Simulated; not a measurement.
**A point defect in MoS2**

The calculation used DFT PBE+D3(BJ), scalar-relativistic, plane waves, PAW. Run with 420 eV cutoff, 2×2×2 k-mesh, shifted by half a step, Gaussian smearing of 0.01 eV, collinear spin in charge 0 alone.

Host crystal, relaxed:

```xyz
3
Lattice="3.1495 0.0000 0.0000 -1.5748 2.7276 0.0000 0.0000 0.0000 6.6457" Properties=species:S:1:pos:R:3 pbc="T T T"
Mo    0.0000    0.0000    0.0000
S     0.0000    1.8184    1.5668
S     0.0000    1.8184    5.0789
```

Supercell of 36 atoms, rows in host cell vectors: 0 2 -1; 2 0 -1; -2 -2 -1. Atoms relax at the host's cell, keeping the symmetry that the supercell leaves at the site. The cell is small, so energies carry finite-size errors of tenths of an eV. The host's Kohn–Sham gap is 1.20 eV. Atoms are taken from and returned to the elements' standard states. Charged cells are corrected for image charges with the computed static dielectric tensor (mean 11.0) and aligned with the host's potential at far atoms (alignment terms reach 0.22 eV; the program doubts the alignment in some charges, where it is up to 0.22 eV). No band-filling term is added, and the Fermi level counts from the host's valence band top.

The defect is an interstitial at (0.625, 0.312, 0.143) of the host cell.

| charge | E_f at the valence band top (eV) | over the neutral state (eV) | moment (μB) | largest move (Å) | atoms near the site |
| --- | --- | --- | --- | --- | --- |
| 0 | 1.87 | 0.00 | 1.00 | 0.95 | 3 Mo at 2.01 Å, 6 S at 2.50 Å |
| -1 | 2.79 | 0.92 | 0.00 | 0.95 | 3 Mo at 2.03 Å, 3 S at 2.48 Å, 3 S at 2.49 Å |

Among the charges computed the stable one is 0 at the valence band top, changing to -1 at 0.92 eV. Other sites of the defect weren't tried.

(1) Which element is it? Judge by the nearest distance in charge 0 and covalent radii.
A. I
B. Ba
C. F
D. Sb
E. Rb

Results:

(1) C. The nearest neighbour is Mo at 2.01 Å, and the summed covalent radii with Mo are 3.69 Å for Ba, 2.11 Å for F, 2.93 Å for I, 3.74 Å for Rb, 2.93 Å for Sb, so F fits best. Bonds can miss such sums by a tenth of an ångström or more.

This form isn't the usual stable structure of the compound.

Wall time of the runs, where recorded: PBE+D3(BJ) single point (36 atoms), 5.1 s; PBE+D3(BJ) relaxation (2 runs, 37 atoms), 31 s to 2.7 min each. They ran on 4 threads of AMD EPYC 9R45 (Zen 5). Launch command: `dft run input.yaml --threads 4 --pin off --max-ram 10240MiB --backend cpu --events-out ev --progress --plain --runs-dir out`. Each time covers all that its run computed. The machines were shared with other jobs. The program was a development build.
